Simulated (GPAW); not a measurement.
# GaAs (Imm2) in GPAW: further runs

One crystal, GaAs, is run at these levels: PBEsol, BLYP, PBE; tasks: single point, relaxation of cell and atoms.

All numbers are computed with GPAW 26.7.0; they aren't measurements. Logs are shortened: lines on timing, memory, paths and dates and some standing lists are left out, and cuts for length are marked. The log counts tension as positive stress, the text compression.

## 1. Starting point

It takes space group Imm2 (No. 44, orthorhombic). The conventional cell has a = 4.956 Å, b = 5.263 Å, c = 2.970 Å, α = 90.00°, β = 90.00°, γ = 90.00°. As (site symmetry mm2) is surrounded by 4 Ga at 2.67 to 2.69 Å and 2 As at 2.97 Å. Ga (site symmetry mm2) is surrounded by 4 As at 2.67 to 2.69 Å and 2 Ga at 2.97 Å.

Measurements of this composition are mostly on another form, of space group No. 216.

## 2. Single point, PBEsol

Contents of run.py:

```python
from ase import Atoms
from ase.dft.bandgap import bandgap
from ase.io import write
from ase.units import GPa
from gpaw import GPAW, PW, setup_paths

setup_paths.insert(0, '.')

atoms = Atoms(['As', 'Ga'],
              cell=[[-2.47805, 2.631704, 1.484833],
                    [2.47805, -2.631704, 1.484833],
                    [2.47805, 2.631704, -1.484833]],
              scaled_positions=[[0.952416, 0.952416, 0.0],
                                [0.602063, 0.102063, 0.5]],
              pbc=True)

calc = GPAW(mode=PW(600),
            xc='PBEsol',
            kpts={'size': (10, 10, 10), 'gamma': True},
            occupations={'name': 'methfessel-paxton', 'order': 0, 'width': 0.02},
            nbands=11,
            convergence={'density': 1e-05, 'energy': 1e-05},
            maxiter=150,
            txt='gpaw.txt')
atoms.calc = calc
energy = atoms.get_potential_energy()
forces = atoms.get_forces()
stress = atoms.get_stress()
calc.write('gs.gpw')
write('result.traj', atoms)
print(f'Energy: {energy:.6f} eV')
print('Forces (eV/A):')
print(forces.round(4))
print('Stress (GPa):', (stress / GPa).round(3))
print('Fermi level:', round(calc.get_fermi_level(), 4), 'eV')
print(f'Gap: {bandgap(calc)[0]:.4f} eV, direct: {bandgap(calc, direct=True)[0]:.4f} eV')
```

Potentials or basis: PAW data sets generated in the run's folder for this functional, pw.

Run with:

```sh
$ gpaw-setup -f PBEsol As Ga
$ OMP_NUM_THREADS=1 python run.py
```

gpaw.txt:

```text
__  _  _
 | _ |_)|_||  |
 |__||  | ||/\| - 26.7.0

Input parameters:
  mode=PW(ecut=600.0),
  convergence={'density': 1e-05, 'energy': 1e-05},
  kpts=MonkhorstPack(size=(10, 10, 10), gamma=True),
  maxiter=150,
  nbands=11,
  occupations=Occupations(name='methfessel-paxton', order=0, width=0.02),
  xc=XC(name='PBEsol')

Diagonalizing LCAO Hamiltonian
Converting LCAO to pw mode

       As

         Ga

Atoms  # Å, Bohr magnetons
|   | symbol |        x |         y |        z |    initial magnetic moments |
|---|--------|----------|-----------|----------|-----------------------------|
| 0 |     As | 0.000000 | -0.000000 | 2.828357 | ( 0.0000,  0.0000,  0.0000) |
| 1 |     Ga | 0.000000 |  2.631704 | 0.303093 | ( 0.0000,  0.0000,  0.0000) |

Unit cell  # Å
| periodic |         x |         y |         z |  lengths |     angles |
|----------|-----------|-----------|-----------|----------|------------|
|      yes | -2.478050 |  2.631704 |  1.484833 | 3.907854 | 101.290456 |
|      yes |  2.478050 | -2.631704 |  1.484833 | 3.907854 |  95.333813 |
|      yes |  2.478050 |  2.631704 | -1.484833 | 3.907854 | 135.337444 |

Number of symmetries: 4
Symmetry operations  # r_c * U_cc + t_c -> r_c
|   | kind |            matrix            |
|---|------|------------------------------|
| 0 |  σ   |  1, 1, 1,  0, 0,-1,  0,-1, 0 |
| 1 |  E   |  1, 0, 0,  0, 1, 0,  0, 0, 1 |
| 2 |  C2  |  0, 1, 0,  1, 0, 0, -1,-1,-1 |
| 3 |  σ   |  0, 0,-1,  1, 1, 1, -1, 0, 0 |

BZ-sampling:
  Number of BZ points: 1000
  Number of IBZ points: 171

  Monkhorst-Pack size: [10, 10, 10]
  Monkhorst-Pack shift: [0.05, 0.05, 0.05]

K-points  # in reciprocal-cell coordinates
|     |                                coordinates |     weight |
|-----|--------------------------------------------|------------|
|   0 | (  0.00000000,   0.00000000,   0.00000000) | 0.00100000 |
|   1 | (  0.10000000,  -0.10000000,  -0.10000000) | 0.00200000 |
|   2 | (  0.10000000,  -0.10000000,   0.00000000) | 0.00400000 |
|   3 | (  0.10000000,  -0.10000000,   0.10000000) | 0.00200000 |
|   4 | (  0.10000000,   0.00000000,  -0.10000000) | 0.00400000 |
|   5 | (  0.10000000,   0.00000000,   0.00000000) | 0.00400000 |
|   6 | (  0.10000000,   0.10000000,  -0.10000000) | 0.00200000 |
|   7 | (  0.20000000,  -0.20000000,  -0.20000000) | 0.00200000 |
|   8 | (  0.20000000,  -0.20000000,  -0.10000000) | 0.00400000 |
|   9 | (  0.20000000,  -0.20000000,   0.00000000) | 0.00400000 |
| ... |                                            |            |
| 170 | (  0.50000000,   0.50000000,   0.50000000) | 0.00100000 |

Plane wave coefficients: 1312
Cutoff: 600.0 eV

Spin-components: 1 (collinear spins)
Bands:           11
Projectors:      10
Spin-degeneracy: 2
Datatype:        complex128

Parallelization:
  kpt:    1
  domain: 1
  band:   1

Density:
  Valence electrons: 8.0
  Components: 1
  Grid points: [24 24 24]
  Charge: 0.0  # |e|

Potential:
  Grid points: [24 24 24]

species:
  As:
    name:    Arsenic
    Z:       33.0
    valence: 5
    core:    28
    charge:  0.0  # [|e|]
    compensation charges:
      type: gauss
      rc: 0.33  # [Å]
      lmax: 2
    cutoffs:
      filter: 1.87  # [Å]
      core: 2.96  # [Å]
    projectors
    | kind |    occ | energy [eV] | rcut [Å] |
    |------|--------|-------------|----------|
    |   4s |  2.000 |     -14.495 |    1.058 |
    |   4p |  3.000 |      -5.197 |    1.058 |
    |    s |        |      12.716 |    1.058 |
    |    p |        |      22.014 |    1.058 |
    |    d |        |       0.000 |    1.058 |

    Using partial waves for As as LCAO basis

  Ga:
    name:    Gallium
    Z:       31.0
    valence: 3
    core:    28
    charge:  0.0  # [|e|]
    compensation charges:
      type: gauss
      rc: 0.37  # [Å]
      lmax: 2
    cutoffs:
      filter: 2.06  # [Å]
      core: 4.17  # [Å]
    projectors
    | kind |    occ | energy [eV] | rcut [Å] |
    |------|--------|-------------|----------|
    |   4s |  2.000 |      -8.959 |    1.164 |
    |   4p |  1.000 |      -2.572 |    1.164 |
    |    s |        |      18.252 |    1.164 |
    |    p |        |      24.640 |    1.164 |
    |    d |        |       0.000 |    1.164 |

    Using partial waves for Ga as LCAO basis

Reference energy: -114303.878473  # eV

eigensolver:
  PPCG
  Converge bands: occupied
  niter=2

density mixing:
  MSR1-Mixer
  Pratt-step length: 0.05
  Maximum mixing coefficient: 0.75
  Old densities: 10
  SVD Regularization: 0.005
  Good broyden scale: 1.0
  Trust region scale: 1.0
  Backstep threshold: 4.0
  History deletion threshold: 6.0
  Fourier metric: weight=20.0, sigma=0.015

occupation numbers:
  Methfessel-Paxton:
    width: 0.0200  # eV
    order: 0

poisson solver:
  ecut: 4800.0  # eV

xc functional:
  name: PBEsol with 2 nearest neighbor stencil

convergence criteria:
- Maximum integral of absolute [dens]ity change: 1e-05 electrons / valence electron
- Maximum [total energy] change in last 3 cyles: 1e-05 eV / valence electron
- Maximum integral of absolute [eigenst]ate change: 4e-08 eV^2 / valence electron
maximum number of iterations: 150

SCF iterations
|iter     | |      energy | eigst |  dens |
|---------|-|-------------|-------|-------|
|iter:   1| |   -8.511608 | -0.89 |       |
|iter:   2| |   -8.505543 | -3.19 | -1.15 |
|iter:   3| |   -8.474883 | -3.18 | -1.18 |
|iter:   4| |   -8.474118 | -4.23 | -1.78 |
|iter:   5| |   -8.474121 | -5.40 | -2.58 |
|iter:   6| |   -8.474104c| -6.36 | -2.98 |
|iter:   7| |   -8.474104c| -7.99c| -3.81 |
|iter:   8| |   -8.474104c| -8.18c| -4.37 |
|iter:   9| |   -8.474104c| -9.08c| -5.12c|

Converged in 9 steps
Energy contributions relative to reference atoms: (reference = -114303.878473)

Energy contributions:
  Kinetic:          13.025828
  Coulomb:         -11.357957
  Zero:              0.000337
  External:          0.000000
  Xc:              -10.142097
  Entropy:          -0.000428
  Spinorbit:         0.000000
  ----------------------------
  Free energy:      -8.474318
  Extrapolated:     -8.474104

dipole moment: (-13.202215, -3.492980, 11.064222)  # |e|*Ang

Fermi level: 6.643
Eigenvalues  # (at kpt = [0.000, 0.000, 0.000])
| band index |      eig [eV] | occ [0-2] |
|------------|---------------|-----------|
|          0 |        -6.771 |     2.000 |
|          1 |         3.622 |     2.000 |
|          2 |         4.378 |     2.000 |
|          3 |         4.736 |     2.000 |
|          4 |        10.586 |     0.000 |
|          5 |        10.961 |     0.000 |
|          6 |        14.302 |     0.000 |
|          7 |        15.274 |     0.000 |
|          8 |        15.903 |     0.000 |
|          9 |        17.295 |     0.000 |
|         10 |        18.199 |     0.000 |

No gap
No difference between direct/indirect transitions

Forces  # eV/Ang
|       x |       y |        z |
|---------|---------|----------|
| 0.00000 | 0.00000 | -0.00625 |  # As   0
| 0.00000 | 0.00000 |  0.00623 |  # Ga   1

Stress tensor  # eV/Ang^3
|         x |         y |         z |
|-----------|-----------|-----------|
|  0.018598 |  0.000000 | -0.000000 |
|  0.000000 |  0.026184 | -0.000000 |
| -0.000000 | -0.000000 |  0.021284 |

# Writing to gs.gpw (mode='')
```

Wall time 49 s (1 thread of Arm Neoverse V1, shared host); peak memory 0.22 GiB.

What came out:

| Quantity | Value |
| --- | --- |
| Free energy | -8.4743 eV |
| Pressure | -3.5 GPa |
| Largest force | 0.006 eV/Å |
| Band gap on the k mesh | none (metal or under the smearing width) |

Forces on the atoms (eV/Å):
```
As   0.000  0.000 -0.006
Ga   0.000  0.000  0.006
```

Levels at points of the mesh, in eV from the Fermi level:
| k point | band 1 | band 2 | band 3 | band 4 | band 5 | band 6 | band 7 |
| --- | --- | --- | --- | --- | --- | --- | --- |
| (0.00, 0.00, 0.00) | -13.41 | -3.02 | -2.27 | -1.91 | 3.94 | 4.32 | 7.66 |
| (0.50, 0.00, 0.00) | -9.85 | -6.22 | -1.94 | -1.34 | -0.84 | 2.12 | 3.46 |
| (0.50, 0.00, 0.50) | -9.78 | -5.74 | -2.67 | -2.04 | -1.89 | 3.29 | 4.31 |
| (0.50, 0.50, 0.00) | -11.93 | -8.63 | -0.36 | 2.00 | 2.78 | 2.99 | 4.12 |
| (0.50, 0.50, 0.50) | -10.86 | -5.89 | -5.66 | -5.39 | 2.86 | 6.22 | 10.74 |

## 3. Relaxation of cell and atoms, BLYP, target pressure 2 GPa, at which the enthalpy is minimised

Contents of run.py:

```python
from ase.filters import FrechetCellFilter
from ase.io import read, write
from ase.optimize import LBFGS
from ase.units import GPa
from gpaw import GPAW, PW, setup_paths

setup_paths.insert(0, '.')

atoms = read('GaAs.xyz')

calc = GPAW(mode=PW(600),
            xc='BLYP',
            kpts={'size': (10, 10, 10), 'gamma': True},
            occupations={'name': 'improved-tetrahedron-method'},
            nbands=11,
            convergence={'density': 1e-05, 'forces': 0.0001},
            eigensolver='davidson',
            maxiter=150,
            txt='gpaw.txt')
atoms.calc = calc
opt = LBFGS(FrechetCellFilter(atoms, scalar_pressure=2 * GPa), trajectory='relax.traj', logfile='-')
done = opt.run(fmax=0.02, steps=40)
calc.write('gs.gpw')
write('result.traj', atoms)
print('Converged:', done)
print('Cell:', atoms.cell.cellpar().round(4))
print('Volume:', round(atoms.get_volume(), 4))
print(atoms.get_scaled_positions().round(5))
```

Contents of GaAs.xyz:

```xyz
2
Lattice="-2.4780500000 2.6317040000 1.4848330000 2.4780500000 -2.6317040000 1.4848330000 2.4780500000 2.6317040000 -1.4848330000" Properties=species:S:1:pos:R:3 pbc="T T T"
As     0.0000000000      0.0000000000      2.8283574131
Ga     0.0000000000      2.6317040000      0.3030930210
```

Potentials or basis: PAW data sets generated in the run's folder for this functional, pw.

Run with:

```sh
$ gpaw-setup -f BLYP As Ga
$ OMP_NUM_THREADS=1 python run.py
```

It took 7.7 min on 1 thread of Arm Neoverse V1, shared host; peak memory 0.39 GiB.

The run converged. Its results:

```
Free energy                                            : -6.0093 eV
Relaxed volume                                         : 20.67 Å³/atom
Relaxed cell                                           : a = 3.968 Å, b = 3.968 Å, c = 3.968 Å, α = 101.28°, β = 96.34°, γ = 133.94°
Space group after relaxing (to 0.05 Å)                 : Imm2 (No. 44)
Energy change on relaxing (the enthalpy is what falls) : -31.0 meV/atom
Ionic steps                                            : 11
Pressure after relaxing                                : 2.0 GPa
Largest force after relaxing                           : 0.018 eV/Å
Band gap on the k mesh                                 : none (metal or under the smearing width)
```

Forces on the atoms (eV/Å):
```
As   0.000  0.000 -0.018
Ga   0.000  0.000  0.018
```

Stress tensor (GPa, compression positive):
```
2.12 0.00 0.00
0.00 2.12 0.00
0.00 0.00 1.87
```

The path:
| step | energy change (eV) | largest force (eV/Å) | pressure (GPa) | volume (Å³) |
| --- | --- | --- | --- | --- |
| 1 | 0.0000 | 0.0238 | 6.06 | 38.73 |
| 2 | -0.0141 | 0.0267 | 5.27 | 39.14 |
| 3 | -0.0553 | 0.0382 | 2.20 | 41.01 |
| 4 | -0.0573 | 0.0388 | 1.99 | 41.16 |
| 5 | -0.0586 | 0.0389 | 1.86 | 41.25 |
| 6 | -0.0612 | 0.0380 | 1.65 | 41.43 |
| 7 | -0.0638 | 0.0342 | 1.51 | 41.59 |
| 8 | -0.0654 | 0.0241 | 1.56 | 41.68 |
| 9 | -0.0641 | 0.0210 | 1.77 | 41.54 |
| 10 | -0.0621 | 0.0187 | 2.02 | 41.36 |
| 11 | -0.0619 | 0.0182 | 2.04 | 41.34 |

Final structure:
```xyz
2
Lattice="-2.5162 2.6461 1.5522 2.5162 -2.6461 1.5522 2.5162 2.6461 -1.5522" Properties=species:S:1:pos:R:3 pbc="T T T"
As    0.0000    0.0000    2.9155
Ga    0.0000    2.6461    0.3580
```

Levels at points of the mesh, in eV from the Fermi level:
```csv
k point,band 1,band 2,band 3,band 4,band 5,band 6,band 7
"(0.00, 0.00, 0.00)",-12.93,-3.11,-1.94,-1.70,3.45,4.67,7.51
"(0.50, 0.00, 0.00)",-10.01,-5.93,-1.92,-1.45,-0.71,2.61,3.21
"(0.50, 0.00, 0.50)",-9.97,-5.45,-2.68,-1.97,-1.58,3.62,4.07
"(0.50, 0.50, 0.00)",-11.57,-8.16,-0.25,2.06,2.67,2.87,3.85
"(0.50, 0.50, 0.50)",-10.65,-5.72,-5.05,-4.84,2.22,5.42,10.29
```

Caveat: the real-space grid changes only in steps as the cell moves.

## 4. Single point, PBE

Contents of run.py:

```python
from ase.dft.bandgap import bandgap
from ase.io import read, write
from ase.units import GPa
from gpaw import GPAW, PW

atoms = read('GaAs.xyz')

calc = GPAW(mode=PW(600),
            xc='PBE',
            kpts={'size': (10, 10, 10), 'gamma': True},
            occupations={'name': 'methfessel-paxton', 'order': 0, 'width': 0.05},
            nbands=11,
            convergence={'density': 1e-05, 'energy': 1e-05},
            maxiter=150,
            txt='gpaw.txt')
atoms.calc = calc
energy = atoms.get_potential_energy()
forces = atoms.get_forces()
stress = atoms.get_stress()
calc.write('gs.gpw')
write('result.traj', atoms)
print(f'Energy: {energy:.6f} eV')
print('Forces (eV/A):')
print(forces.round(4))
print('Stress (GPa):', (stress / GPa).round(3))
print('Fermi level:', round(calc.get_fermi_level(), 4), 'eV')
print(f'Gap: {bandgap(calc)[0]:.4f} eV, direct: {bandgap(calc, direct=True)[0]:.4f} eV')
```

GaAs.xyz is that of step 3.

Potentials or basis: GPAW PAW data sets (gpaw-data 1.2.1), pw.

Run with:

```sh
$ OMP_NUM_THREADS=1 python run.py
```

It took 47 s on 1 thread of Arm Neoverse V1, shared host; peak memory 0.22 GiB.

It converged, with:

- Free energy: -7.5757 eV
- Pressure: 0.0 GPa
- Largest force: 0.005 eV/Å
- Band gap on the k mesh: none (metal or under the smearing width)

Forces in eV/Å, atoms in the order of the input:
```
As   0.000  0.000 -0.005
Ga   0.000  0.000  0.005
```

Stress tensor (GPa, compression positive):
```
 0.66  0.00  0.00
 0.00 -0.64  0.00
 0.00  0.00  0.09
```

Levels at points of the mesh, in eV from the Fermi level:
```tsv
k point	band 1	band 2	band 3	band 4	band 5	band 6	band 7
(0.00, 0.00, 0.00)	-13.42	-3.02	-2.28	-1.92	3.99	4.31	7.67
(0.50, 0.00, 0.00)	-9.86	-6.22	-1.96	-1.35	-0.82	2.15	3.46
(0.50, 0.00, 0.50)	-9.79	-5.73	-2.68	-2.05	-1.89	3.33	4.32
(0.50, 0.50, 0.00)	-11.94	-8.62	-0.39	2.02	2.80	2.99	4.12
(0.50, 0.50, 0.50)	-10.88	-5.89	-5.65	-5.38	2.85	6.23	10.75
```

## 5. Overview

```tsv
task	level	potentials or basis	cell	smearing	eigensolver	optimizer	fmax	max steps	target pressure	gap on the mesh (eV)	pressure (GPa)	largest force (eV/Å)
single point	PBEsol	PAW data sets generated in the run's folder for this functional, pw	as given	gaussian 0.02 eV	-	-	-	-	-	none	-3.5	0.01
relaxation of cell and atoms	BLYP	PAW data sets generated in the run's folder for this functional, pw	relaxed to 2 GPa	improved-tetrahedron-method	davidson	LBFGS	0.02 eV/Å	40	2 GPa	none	2.0	0.02
single point	PBE	GPAW PAW data sets (gpaw-data 1.2.1), pw	as given	gaussian 0.05 eV	-	-	-	-	-	none	0.0	-
```

Alike in all rows: no spin polarisation; k mesh 10 × 10 × 10; cutoff (eV) 600.

Caveats: the real-space grid changes only in steps as the cell moves (some runs).

Total energies depend on the potentials used, so only differences within one code and one set of settings carry meaning.
